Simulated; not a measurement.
**TlI: what changed settings do**

The reference input for the program (plane-wave DFT with PAW):

```yaml
crystal:
  lattice:
    - [4.198, 0.0, 0.0]
    - [0.0, 4.198, 0.0]
    - [0.0, 0.0, 4.198]
  atoms:
    - { symbol: Tl, position: [0.0, 0.0, 0.0] }
    - { symbol: I, position: [0.5, 0.5, 0.5] }
basis:
  ecutwfc: 420
kpoints:
  mp_grid: { grid: [4, 4, 4] }
hamiltonian:
  xc: pbe
scf:
  occupations: { method: gaussian, width: 0.1 }
output:
  forces: true
  stress: true
  eigenvalues: true
```

Command:

```bash
dft run input.yaml --threads 1 --pin off --max-ram 1331MiB --backend cpu --events-out ev --progress --plain --runs-dir out
```

The run converges in 6 SCF iterations on 10 irreducible k-points: pressure 1.37 GPa, gap on the sampled k-points 1.68 eV.

These settings were drawn at random to show what each does; none of the numbers is a converged property of the crystal. Each trial's input is given as a difference from the reference's; energies are extrapolated to zero smearing where there is one, and pressure is positive in compression.

Question: Trial 1:

```diff
 crystal:
   lattice:
-    - [4.198, 0.0, 0.0]
-    - [0.0, 4.198, 0.0]
-    - [0.0, 0.0, 4.198]
+    - [4.3982007442, 0.0, 0.0]
+    - [0.0, 4.3982007442, 0.0]
+    - [0.0, 0.0, 4.3982007442]
 basis:
-  ecutwfc: 420
+  ecutwfc: "15 Ha"
 scf:
+  lower_state_search: standard
+  n_extra_bands: 0
+  mixing: { beta: 0.31, ndim: 2, preconditioner: local_kerker }
+  initial_density: { chi_scale: 0, normalization: atom }
+  max_iter: 74
```

How does this run end?

Answer: The program refuses the input:

```text
Error: inconsistent input (scf.n_extra_bands, scf.occupations.method): n_bands = 15 leaves no empty band above the 15 bands per channel that the deck's 30 electrons occupy, and the occupations search for the Fermi level (a smearing at a finite width, or tetrahedra): a level found among occupied bands alone can fill a metal as an insulator …
```

Next try, with these keys changed back:

```diff
 scf:
-  n_extra_bands: 0
```

The run converges in 8 SCF iterations on 10 irreducible k-points: energy 0.91 meV per atom below the reference, pressure -0.97 GPa, gap on the sampled k-points 2.07 eV. It warns that the cutoff lies under the recommended one, 420 eV for these potentials.

Question: Trial 2:

```diff
 basis:
-  ecutwfc: 420
+  ecutwfc: "0.4 keV"
 hamiltonian:
-  xc: pbe
+  xc: pbesol
 scf:
-  occupations: { method: gaussian, width: 0.1 }
+  occupations: { method: tetrahedron }
+  max_iter: 53
```

What does the program give?

Answer: The program refuses the input:

```text
Error: YAML parse error: error: line 10 column 12: unknown unit factor `keV`
```

Next try, with these keys changed back:

```diff
 basis:
-  ecutwfc: "0.4 keV"
+  ecutwfc: 420
```

The run converges in 6 SCF iterations on 10 irreducible k-points: pressure -0.73 GPa, gap on the sampled k-points 1.59 eV. It warns that the printed bands weren't solved further after the SCF; that forces and stress under tetrahedra may miss the energy's slope.

Question: Trial 3 (strained):

```diff
 crystal:
   lattice:
-    - [4.198, 0.0, 0.0]
-    - [0.0, 4.198, 0.0]
-    - [0.0, 0.0, 4.198]
+    - [4.1393234195, -0.0243944533, 0.0134389651]
+    - [-0.0243944533, 4.249914774, -0.0027503306]
+    - [0.0134389651, -0.0027503306, 4.1653391202]
 basis:
-  ecutwfc: 420
+  ecutwfc: "12 Ha"
+  precision: f64
 kpoints:
-  mp_grid: { grid: [4, 4, 4] }
+  mp_grid: { kspacing: 0.67 }
 scf:
+  max_iter: 30
+  convergence: { dr2_threshold: "1e-6 eV" }
```

What does the program give?

Answer: The run converges in 6 SCF iterations on 14 irreducible k-points: energy 19.8 meV per atom above the reference, pressure 1.41 GPa, gap on the sampled k-points 2.99 eV. It warns that the cutoff lies under the recommended one, 420 eV for these potentials; that the SCF threshold is loose for the forces; that the SCF threshold is loose for the stress.

Question: Trial 4 (volume scaled):

```diff
 crystal:
   lattice:
-    - [4.198, 0.0, 0.0]
-    - [0.0, 4.198, 0.0]
-    - [0.0, 0.0, 4.198]
+    - [4.3203400747, 0.0, 0.0]
+    - [0.0, 4.3203400747, 0.0]
+    - [0.0, 0.0, 4.3203400747]
-basis:
-  ecutwfc: 420
+basis: {}
 kpoints:
+  band_path: { path: [VBM, CBM], npoints: 5 }
```

What does the program give?

Answer: The run converges in 6 SCF iterations on 10 irreducible k-points: energy 9.97 meV per atom below the reference, pressure -0.27 GPa, gap on the sampled k-points 1.99 eV.

Question: Trial 5 (volume scaled):

```diff
 crystal:
   lattice:
-    - [4.198, 0.0, 0.0]
-    - [0.0, 4.198, 0.0]
-    - [0.0, 0.0, 4.198]
+    - [4.0350298901, 0.0, 0.0]
+    - [0.0, 4.0350298901, 0.0]
+    - [0.0, 0.0, 4.0350298901]
 kpoints:
-  mp_grid: { grid: [4, 4, 4] }
+  mp_grid: { grid: [6, 6, 6] }
 scf:
+  lower_state_search: "off"
```

What happens?

Answer: The run converges in 6 SCF iterations on 20 irreducible k-points: energy 62.9 meV per atom above the reference, pressure 4.79 GPa, gap on the sampled k-points 1.09 eV.

Question: Trial 6:

```diff
-basis:
-  ecutwfc: 420
+basis: {}
 kpoints:
-  mp_grid: { grid: [4, 4, 4] }
+  mp_grid: { kspacing: 0.87 }
+  band_path: { path: [[0, 0, 0], [0.5, 0, 0], [0.5, 0.5, 0.5]], npoints: 8 }
 hamiltonian:
-  xc: pbe
+  xc: pbesol
+magnetization:
+  spin_polarized: true
```

What happens?

Answer: The run converges in 10 SCF iterations on 4 irreducible k-points: pressure 2.97 GPa, gap on the sampled k-points 1.41 eV, cell moment 0.00 μB. It warns that no starting moments were given.

Question: Trial 7 (strained):

```diff
 crystal:
   lattice:
-    - [4.198, 0.0, 0.0]
-    - [0.0, 4.198, 0.0]
-    - [0.0, 0.0, 4.198]
+    - [4.2484018631, -0.0756014357, -0.082870784]
+    - [-0.0756014357, 4.4275000753, 0.0371957193]
+    - [-0.082870784, 0.0371957193, 4.1373255168]
 hamiltonian:
-  xc: pbe
+  xc: lda
+  dispersion: none
 scf:
-  occupations: { method: gaussian, width: 0.1 }
+  occupations: { method: cold }
+  mixing: { algorithm: anderson, ndim: 3, globalisation: backtrack }
+  max_iter: 67
```

What happens?

Answer: The run converges in 6 SCF iterations on 36 irreducible k-points: pressure -2.64 GPa, gap on the sampled k-points 1.40 eV.

Question: Trial 8:

```diff
 basis:
-  ecutwfc: 420
+  ecutwfc: 340
 kpoints:
-  mp_grid: { grid: [4, 4, 4] }
+  mp_grid: { grid: [5, 1, 4] }
 hamiltonian:
-  xc: pbe
+  xc: blyp
+  dispersion: rvv10
 scf:
+  n_extra_bands: 5
+  max_iter: 65
```

What does the program give?

Answer: The program refuses the input:

```text
Error: inconsistent input (hamiltonian.dispersion, hamiltonian.xc): `dispersion: rvv10` has no canonical (b, C) pairing for the chosen semilocal exchange/correlation — only rPW86-x + PBE96-c (the original rVV10) and r²SCAN are tabulated
```

Next try, with these keys changed back:

```diff
 hamiltonian:
-  dispersion: rvv10
```

The run converges in 7 SCF iterations on 9 irreducible k-points: pressure 7.05 GPa, gap on the sampled k-points 1.89 eV. It warns that the cutoff lies under the recommended one, 420 eV for these potentials; that the mesh lowers the symmetry.

Question: Trial 9 (volume scaled):

```diff
 crystal:
   lattice:
-    - [4.198, 0.0, 0.0]
-    - [0.0, 4.198, 0.0]
-    - [0.0, 0.0, 4.198]
+    - [4.0844066785, 0.0, 0.0]
+    - [0.0, 4.0844066785, 0.0]
+    - [0.0, 0.0, 4.0844066785]
 kpoints:
-  mp_grid: { grid: [4, 4, 4] }
+  mp_grid: { grid: [5, 2, 4] }
 hamiltonian:
-  xc: pbe
+  xc: lda
```

What does the program give?

Answer: The run converges in 6 SCF iterations on 18 irreducible k-points: pressure 0.32 GPa, gap on the sampled k-points 1.45 eV. It warns that the mesh lowers the symmetry.

Question: Trial 10 (volume scaled):

```diff
 crystal:
   lattice:
-    - [4.198, 0.0, 0.0]
-    - [0.0, 4.198, 0.0]
-    - [0.0, 0.0, 4.198]
+    - [4.4610406734, 0.0, 0.0]
+    - [0.0, 4.4610406734, 0.0]
+    - [0.0, 0.0, 4.4610406734]
 scf:
-  occupations: { method: gaussian, width: 0.1 }
+  occupations: { method: methfessel_paxton, width: 0.016 }
```

How does this run end?

Answer: The run converges in 6 SCF iterations on 10 irreducible k-points: energy 12.5 meV per atom above the reference, pressure -1.39 GPa, gap on the sampled k-points 2.07 eV.

Wall time of the runs with 2 atoms in the input, where recorded: PBE single point (6 runs), 2.1 to 11 s each; BLYP single point, 2.7 s; PBEsol single point (2 runs), 2.5 to 4.2 s each; LDA single point (2 runs), 3.2 to 5.6 s each. They ran on one thread (processor not recorded). This isn't a like-for-like benchmark. The program was a development build.
